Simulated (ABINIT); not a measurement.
The system is MgTe.

```
Te Mg
1.0
     0.00000    2.97240    2.97240
     2.97240    0.00000    2.97240
     2.97240    2.97240    0.00000
Te Mg
1 1
Direct
  0.50000 0.50000 0.50000
  0.00000 0.00000 0.00000
```

The cell comes from a database or a generator and needn't be the stable form of this composition.

Program: ABINIT 10.8.3 (patched build). Alike in all runs: no spin polarisation; cell as given. Hardware: 4 MPI ranks on Arm Neoverse V2 (shared host).

Task: Order these runs on this cell by their wall time, lowest first.
A. task single point; level PBE; potentials or basis PseudoDojo NC SR PBE v0.4.1 standard; k mesh 6 × 6 × 6; cutoff (eV) 1088; smearing fermi-dirac 0.05 eV
B. task single point; level PBE-EpsX; potentials or basis SPMS NC PBE v1.0; k mesh 6 × 6 × 6; cutoff (eV) 707; smearing fermi-dirac 0.05 eV; most SCF steps 60; thinning of the exchange mesh (fockdownsampling) 2 × 2 × 2; dielectric constant that sets the share 9.13631
C. task dielectric tensor; level PBE; potentials or basis PseudoDojo NC SR PBE v0.4.1 standard; k mesh 4 × 4 × 4, with 4 shifts; cutoff (eV) 1088; smearing fixed; stop of the response cycle (tolvrs) 1e-10; acoustic sum rule (asr) 1

Result: A (9.4 s), C (180 s), B (640 s).
